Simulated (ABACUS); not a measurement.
# NdSb (Fm-3m) in ABACUS: a series of runs

Runs on NdSb. Level: PBE. Tasks: single point.

Everything below comes from runs of ABACUS 3.10.1. Logs are shortened: lines on timing, memory, paths and dates and some standing lists are left out, and cuts for length are marked.

### 1 The crystal as given

It takes space group Fm-3m (No. 225, cubic). The conventional cell has a = 6.338 Å, b = 6.338 Å, c = 6.338 Å, α = 90.00°, β = 90.00°, γ = 90.00°. Nd (site symmetry m-3m) is surrounded by 6 Sb at 3.17 Å. Around Sb (site symmetry m-3m) lie 6 Nd at 3.17 Å.

### 2 Single point, PBE, collinear spin, ferromagnetic start

File INPUT:

```
INPUT_PARAMETERS
suffix              NdSb
calculation         scf
basis_type          pw
pseudo_dir          ./
symmetry            1
dft_functional      pbe
ecutwfc             81
pseudo_rcut         10
nspin               2
nbands              17
ks_solver           dav
smearing_method     fd
smearing_sigma      0.00367493
scf_thr             1e-08
scf_nmax            100
mixing_type         broyden
mixing_beta         0.4
cal_force           1
cal_stress          1
kpar                4
```

File STRU:

```
ATOMIC_SPECIES
Nd 144.2420 Nd.upf
Sb 121.7600 Sb.upf

LATTICE_CONSTANT
1.8897261246

LATTICE_VECTORS
0.0000000000 3.1690000000 3.1690000000
3.1690000000 0.0000000000 3.1690000000
3.1690000000 3.1690000000 0.0000000000

ATOMIC_POSITIONS
Direct

Nd
0.0
1
0.0000000000 0.0000000000 0.0000000000 1 1 1 mag 0

Sb
0.0
1
0.5000000000 0.5000000000 0.5000000000 1 1 1 mag 0
```

File KPT:

```
K_POINTS
0
Gamma
7 7 7 0 0 0
```

Potentials or basis: PseudoDojo NC SR 0.4.1 PBE standard, lanthanides 3+ (f in core), plane waves.

The run is started by

```console
> OMP_NUM_THREADS=1 mpirun -np 4 abacus > log
```

running log:

```text
ABACUS v3.10.1

               Atomic-orbital Based Ab-initio Computation at UStc

 ------------------------------------------------------------------------------------

 READING GENERAL INFORMATION
                           global_out_dir = OUT.NdSb/
                           global_in_card = INPUT
                               pseudo_dir = ./
                              orbital_dir =
                                    DSIZE = 4
                                    GSIZE = 1

 READING UNITCELL INFORMATION
                                    ntype = 2
                  lattice constant (Bohr) = 1.88973
              lattice constant (Angstrom) = 1

 READING ATOM TYPE 1
                               atom label = Nd
                      L=0, number of zeta = 1
                      L=1, number of zeta = 1
                      L=2, number of zeta = 1
             number of atom for this type = 1
               magnetization of element 1 = 0

 READING ATOM TYPE 2
                               atom label = Sb
                      L=0, number of zeta = 1
                      L=1, number of zeta = 1
                      L=2, number of zeta = 1
             number of atom for this type = 1
               magnetization of element 2 = 0
          Autoset magnetism for this atom = 1
          Autoset magnetism for this atom = 1

                        TOTAL ATOM NUMBER = 2
DIRECT COORDINATES
    atom                   x                   y                   z     mag                  vx                  vy                  vz
taud_Nd1            0.0000000000        0.0000000000        0.0000000000  1.0000        0.0000000000        0.0000000000        0.0000000000
taud_Sb1            0.5000000000        0.5000000000        0.5000000000  1.0000        0.0000000000        0.0000000000        0.0000000000

                          Volume (Bohr^3) = 429.53
                             Volume (A^3) = 63.6497

 Lattice vectors: (Cartesian coordinate: in unit of a_0)
                   +0              +3.169              +3.169
               +3.169                  +0              +3.169
               +3.169              +3.169                  +0
 Reciprocal vectors: (Cartesian coordinate: in unit of 2 pi/a_0)
            -0.157778           +0.157778           +0.157778
            +0.157778           -0.157778           +0.157778
            +0.157778           +0.157778           -0.157778
 The esolver type has been set to : ksdft_pw

                PAO radial cut off (Bohr) = 10

 Read in pseudopotential file is Nd.upf
                     pseudopotential type = NC
          exchange-correlation functional = PBE
                 nonlocal core correction = 1
                        valence electrons = 11
                                     lmax = 3
                           number of zeta = 4
                     number of projectors = 7
                           L of projector = 0
                           L of projector = 0
                           L of projector = 1
                           L of projector = 1
                           L of projector = 2
                           L of projector = 2
                           L of projector = 3
                PAO radial cut off (Bohr) = 10

 Read in pseudopotential file is Sb.upf
                     pseudopotential type = NC
          exchange-correlation functional = PBE
                 nonlocal core correction = 1
                        valence electrons = 15
                                     lmax = 2
                           number of zeta = 3
                     number of projectors = 6
                           L of projector = 0
                           L of projector = 0
                           L of projector = 1
                           L of projector = 1
                           L of projector = 2
                           L of projector = 2
     initial pseudo atomic orbital number = 19
 The readin total magnetization is 2

 SETUP THE ELECTRONS NUMBER
            electron number of element Nd = 11
      total electron number of element Nd = 11
            electron number of element Sb = 15
      total electron number of element Sb = 15
            AUTOSET number of electrons:  = 26
                           occupied bands = 13
                                   NBANDS = 17
                                   NLOCAL = 18

%%%%%%%%%%%%%%%%%%%%%%%%%%%%%%%%%%%%%%%%%%%%%%%%%%%%%%%%%%%%%%%%%%%%%%%%%%%%%%%%%%%%%%%%%%%%%%%%%%%%%%%%%%
 Warning: the number of valence electrons in pseudopotential > 6 for Nd: [Xe] 4f4 6s2
 Warning: the number of valence electrons in pseudopotential > 5 for Sb: [Kr] 4d10 5s2 5p3
 Pseudopotentials with additional electrons can yield (more) accurate outcomes, but may be less efficient.
 If you're confident that your chosen pseudopotential is appropriate, you can safely ignore this warning.
%%%%%%%%%%%%%%%%%%%%%%%%%%%%%%%%%%%%%%%%%%%%%%%%%%%%%%%%%%%%%%%%%%%%%%%%%%%%%%%%%%%%%%%%%%%%%%%%%%%%%%%%%%

 SETUP THE PLANE WAVE BASIS
 energy cutoff for charge/potential (unit:Ry) = 324
            fft grid for charge/potential = [ 50, 50, 50 ]
                        fft grid division = [ 1, 1, 1 ]
        big fft grid for charge/potential = [ 50, 50, 50 ]
[... 77 lines left out ...]
       5  0.14285714  0.14285714  0.00000000  0.0175       8
       6  0.28571429  0.14285714  0.28571429  0.0700       9
[... 12 lines left out ...]
      19 -0.42857143  0.42857143  0.14285714  0.0700      74
      20 -0.28571429  0.42857143  0.28571429  0.0700      75

                               nkstot now = 20
[... K-POINTS DIRECT COORDINATES: 20 rows ...]

           k-point number in this process = 5
       minimum distributed K point number = 5
[... stars of the k points ...]
                             nks(nspin=2) = 10
                          nkstot(nspin=2) = 40

[... K-POINTS CARTESIAN COORDINATES: 10 rows ...]

[... K-POINTS DIRECT COORDINATES: 10 rows ...]

 SETUP PLANE WAVES FOR WAVE FUNCTIONS
     energy cutoff for wavefunc (unit:Ry) = 81
              fft grid for wave functions = [ 50, 50, 50 ]
                    number of plane waves = 5985
                         number of sticks = 433

 PARALLEL PW FOR WAVE FUNCTIONS
     PROC   COLUMNS(POT)             PW
        1            433           5985
 --------------- sum -------------------
        1            433           5985

 SETUP NONLOCAL PSEUDOPOTENTIALS IN PLANE WAVE BASIS
 Nd non-local projectors:
 projector 1 L=0
 projector 2 L=0
 projector 3 L=1
 projector 4 L=1
 projector 5 L=2
 projector 6 L=2
 projector 7 L=3
 Sb non-local projectors:
 projector 1 L=0
 projector 2 L=0
 projector 3 L=1
 projector 4 L=1
 projector 5 L=2
 projector 6 L=2
      TOTAL NUMBER OF NONLOCAL PROJECTORS = 43

 Init Non-Local PseudoPotential table :
 Init Non-Local-Pseudopotential done.

                                     npwx = 5300

 Make real space PAO into reciprocal space.
       max mesh points in Pseudopotential = 1001
     dq(describe PAO in reciprocal space) = 0.01
                                    max q = 1084

 number of pseudo atomic orbitals for Nd is 4
WARNING: norm of atomic wavefunction # 3 of atomic type Nd is 0.999619, renormalized
WARNING: norm of atomic wavefunction # 4 of atomic type Nd is 0.998596, renormalized

 number of pseudo atomic orbitals for Sb is 3
WARNING: norm of atomic wavefunction # 3 of atomic type Sb is 0.999907, renormalized

 -------------------------------------------
 SELF-CONSISTENT
 -------------------------------------------
                                 init_chg = atomic

 PW ALGORITHM --------------- ION=   1  ELEC=   1--------------------------------

 Notice: Threshold on eigenvalues was too large.
 hsover_error=0.26 > DRHO=0.0446164
 Origin diag ethr = 0.01
 New diag ethr = 0.000171602
          total magnetism (Bohr mag/cell) = 0.0472284
       absolute magnetism (Bohr mag/cell) = 0.0496229
                        nelec for spin up = 13.0236
                      nelec for spin down = 12.9764

 Density error is 0.0452151701089
                          Error Threshold = 0.000171601543555
----------------------------------------------------------
     Energy           Rydberg                 eV
----------------------------------------------------------
 E_KohnSham     -258.5200667805      -3517.3459555555
 E_Harris       -258.1717920585      -3512.6074348665
 E_Fermi        0.7553952691         10.2776799015
----------------------------------------------------------
[... 135 lines left out ...]
 Density error is 6.21674564044e-09
                          Error Threshold = 1.34783009633e-10
----------------------------------------------------------
     Energy           Rydberg                 eV
----------------------------------------------------------
 E_KohnSham     -258.5290835920      -3517.4686355696
 E_KS(sigma->0) -258.5289433051      -3517.4667268684
 E_Harris       -258.5286652641      -3517.4629439263
 E_band         -16.7647073082       -228.0955446932
 E_one_elec     -87.9149902487       -1196.1448069971
 E_Hartree      56.1031982410        763.3231721012
 E_xc           -64.2422299394       -874.0603794017
 E_Ewald        -162.4747810711      -2210.5828038696
 E_entropy(-TS) -0.0002805738        -0.0038174024
 E_descf        0.0000000000         0.0000000000
 E_exx          0.0000000000         0.0000000000
 E_Fermi        0.7598850822         10.3387669433
----------------------------------------------------------

 charge density convergence is achieved
 final etot is -3517.4686356 eV
 EFERMI = 10.338766943 eV

 STATE ENERGY(eV) AND OCCUPATIONS    NSPIN == 2
SPIN UP :
 1/5 kpoint (Cartesian) = 0.0000 0.0000 0.0000 (5209 pws)
       1       -27.5996     0.00291545
       2       -17.6078     0.00291545
       3       -17.6078     0.00291545
       4       -17.5759     0.00291545
       5       -17.5759     0.00291545
       6       -17.5759     0.00291545
[... 9 lines left out ...]
      16        12.0673    2.82291e-18
[... 63 lines left out ...]
       4       -17.5762      0.0174927
       5       -17.5752      0.0174927
       6       -17.5752      0.0174927
[... 9 lines left out ...]
      16        12.6956    5.91227e-23
      17        12.6956    5.91227e-23

SPIN DOWN :
 1/5 kpoint (Cartesian) = 0.0000 0.0000 0.0000 (5209 pws)
       1       -27.5998     0.00291545
       2       -17.6078     0.00291545
       3       -17.6078     0.00291545
       4       -17.5759     0.00291545
       5       -17.5759     0.00291545
       6       -17.5759     0.00291545
[... 9 lines left out ...]
      16        12.0672    2.83044e-18
      17        14.2343    4.25384e-37

[... levels at 4 further k points ...]

------------------------------------------------------------------------------------------
 TOTAL-FORCE (eV/Angstrom)
------------------------------------------------------------------------------------------
                       Nd1         0.0000000000         0.0000000000         0.0000000000
                       Sb1         0.0000000000         0.0000000000         0.0000000000
------------------------------------------------------------------------------------------

----------------------------------------------------------------
 TOTAL-STRESS (KBAR)
----------------------------------------------------------------
        12.8879133467         0.0000000000         0.0000000000
        -0.0000000000        12.8879133467         0.0000000000
        -0.0000000000         0.0000000000        12.8879133467
----------------------------------------------------------------
 TOTAL-PRESSURE: 12.887913 KBAR

 --------------------------------------------
 !FINAL_ETOT_IS -3517.4686355695671409 eV
 --------------------------------------------
```

Wall time 36 s (4 MPI ranks of Intel Xeon Platinum 8259CL at 2.50GHz (Skylake/Cascade Lake), shared host); peak memory 0.56 GiB.

What came out:

```
Free energy            : -3517.4686 eV
Band gap on the k mesh : none (metal or under the smearing width)
Net moment             : 0.00 μB per cell
Absolute moment        : 0.00 μB per cell
```

Caveat: the magnetic or orbital state may not be the lowest; all typed moments are zero, and the program then starts from 1 μB on every atom; spin-orbit coupling is left out, which moves the levels of the heavy elements; the 4f electrons are frozen in the core as for a trivalent ion, so they carry no moment and show no levels. The state reached can hang on the start; a lower one may exist.

### 3 Single point, PBE, collinear spin, ferromagnetic start (atoms moved at random, drawn with an rms of 0.05 Å)

INPUT is that of step 2.

STRU: that of step 2 with these lines changed.

```diff
@@ -18,3 +18,3 @@
 1
-0.0000000000 0.0000000000 0.0000000000 1 1 1 mag 0
+-0.0104350000 -0.0013560000 0.0110870000 1 1 1 mag 0
 
@@ -23,2 +23,2 @@
 1
-0.5000000000 0.5000000000 0.5000000000 1 1 1 mag 0
+0.5065700000 0.5080250000 0.4962980000 1 1 1 mag 0
```

KPT is that of step 2.

Potentials or basis: PseudoDojo NC SR 0.4.1 PBE standard, lanthanides 3+ (f in core), plane waves.

The run is started by

```console
> OMP_NUM_THREADS=1 mpirun -np 4 abacus > log
```

It took 5.5 min on 4 MPI ranks of Intel Xeon Platinum 8259CL at 2.50GHz (Skylake/Cascade Lake), shared host; peak memory 1 GiB.

The run converged. Its results:

```yaml
Free_energy: -3517.4509 eV
Largest_force: 0.410 eV/Å
Band_gap_on_the_k_mesh: none (metal or under the smearing width)
Net_moment: 0.00 μB per cell
Absolute_moment: 0.00 μB per cell
```

Forces on the atoms (eV/Å):
```
Nd  -0.082  0.033  0.401
Sb   0.082 -0.033 -0.401
```

Levels at points of the mesh, in eV from the Fermi level:
Spin up:
```
           k point  band 10  band 11  band 12  band 13  band 14  band 15  band 16  band 17
(0.00, 0.00, 0.00)    -9.41     0.64     0.65     0.70     1.06     1.21     1.22     1.73
```
Spin down:
| k point | band 10 | band 11 | band 12 | band 13 | band 14 | band 15 | band 16 | band 17 |
| --- | --- | --- | --- | --- | --- | --- | --- | --- |
| (0.00, 0.00, 0.00) | -9.41 | 0.64 | 0.65 | 0.70 | 1.06 | 1.21 | 1.22 | 1.73 |

Caveat: the magnetic or orbital state may not be the lowest; all typed moments are zero, and the program then starts from 1 μB on every atom; spin-orbit coupling is left out, which moves the levels of the heavy elements; the 4f electrons are frozen in the core as for a trivalent ion, so they carry no moment and show no levels. The state reached can hang on the start; a lower one may exist.
